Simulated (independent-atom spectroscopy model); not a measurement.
BH₃O₃: microprobe k-ratios

Material: BH₃O₃, density 1.648 g/cm³ (from a DFT-relaxed cell). k-ratios are calculated against notional pure-element standards by Monte Carlo with 8000 tracks; absorption is included, secondary fluorescence is not, and H to Be give no line. Absorption of lines under 1 keV comes from tables that are poor there, so their k-ratios are uncertain by tens of per cent; lines near an edge of the matrix are ill-defined too.

Beam 15 keV at normal incidence, take-off angle 52.5°.

```
line  mass share (%)  k-ratio  k / mass fraction  escaping fraction  mean depth (nm)
B Kα            17.5   0.0541               0.31               0.11             1300
O Kα            77.6    0.579               0.75               0.58             1300
```

Run: 0.42 s of CPU time on 1 thread of Intel(R) Xeon(R) Processor @ 2.60GHz (shared host), peak memory 0.87 GiB. The time includes the standards where they had not yet been cached.
